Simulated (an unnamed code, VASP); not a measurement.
# ZnS, level by level in two programs

```
Zn S
1.0
     0.00000    2.70200    2.70200
     2.70200    0.00000    2.70200
     2.70200    2.70200    0.00000
Zn S
1 1
Direct
  0.75000 0.75000 0.75000
  0.00000 0.00000 0.00000
```

Single points on this cell with VASP 6.6.1 and the unnamed code. Each row is one pair of runs. Alike in all rows: spin: off; k mesh: 9 × 9 × 9.

```tsv
level	smearing	VASP's potentials, cutoff	unnamed code's potentials, cutoff	gap on the k mesh at the Fermi level (eV), VASP	gap on the k mesh at the Fermi level (eV), the unnamed code	least direct gap on the mesh (eV), VASP	least direct gap on the mesh (eV), the unnamed code	pressure (GPa), VASP	pressure (GPa), the unnamed code
PBE	fermi-dirac, width 0.05 eV	VASP PAW PBE potentials, release 64 (Zn, S), 520 eV	unnamed-code PAW, 420 eV	2.11	2.11	2.11	2.11	1.8	1.6
PBE	fermi-dirac, width 0.05 eV	VASP PAW PBE potentials, release 64 (Zn, S), 520 eV	JTH PAW, 1080 eV	2.11	2.10	2.11	2.10	1.8	1.5
PBE	fermi-dirac, width 0.05 eV	VASP PAW PBE potentials, release 64 (Zn, S), 520 eV	SPMS NC, 816 eV	2.11	2.11	2.11	2.11	1.8	1.8
PBE	gaussian, width 0.012 eV	VASP PAW PBE potentials, release 64 (Zn, S), 520 eV	unnamed-code PAW, 420 eV	2.11	2.11	2.11	2.11	1.8	1.6
PBEsol	gaussian, width 0.1 eV	VASP PAW PBE potentials, release 64 (Zn, S), 520 eV	unnamed-code PAW, 420 eV	1.98	1.97	1.98	1.97	-1.8	-2.0
r2SCAN+rVV10	gaussian, width 0.01 eV	VASP PAW PBE potentials, release 64 (Zn_sv_GW, S_GW), 600 eV	unnamed-code PAW, 500 eV	2.62	2.61	2.62	2.61	-2.3	-1.5
PBE	gaussian, width 0.029 eV	VASP PAW PBE potentials, release 64 (Zn, S), 520 eV	unnamed-code PAW, 420 eV	2.11	2.11	2.11	2.11	1.8	1.6
PBE	gaussian, width 0.026 eV	VASP PAW PBE potentials, release 64 (Zn, S), 520 eV	unnamed-code PAW, 420 eV	2.11	2.11	2.11	2.11	1.8	1.6
```

Gap on the k mesh at the fermi level (eV): the two programs differ by at most 0.017; least direct gap on the mesh (eV): the two programs differ by at most 0.017; pressure (GPa): the two programs differ by at most 0.77.

Caveats: the PAW data sets were made with another functional, which shifts forces and pressure a little (VASP); odd divisions of the mesh miss points on the zone boundary, where band edges often lie, so the gap on the mesh can be too wide (unnamed code); the PAW data sets come from PBE, with cores solved anew for the run's functional, which leaves a small shift of forces and pressure (unnamed code).

The runs don't all hold the same shells in valence.

Wall times: PBEsol single point in the unnamed code, 1.7 s on 2 threads; PBE single point in the unnamed code (6 runs), 1.2 to 3.6 s each on 1 to 2 threads. Between them, the runs used 1 to 2 threads of various Arm Neoverse and Intel Xeon processors. The times give a sense of scale, and aren't a controlled comparison. The hosts were shared, so the times are rough. The unnamed code was a development build.
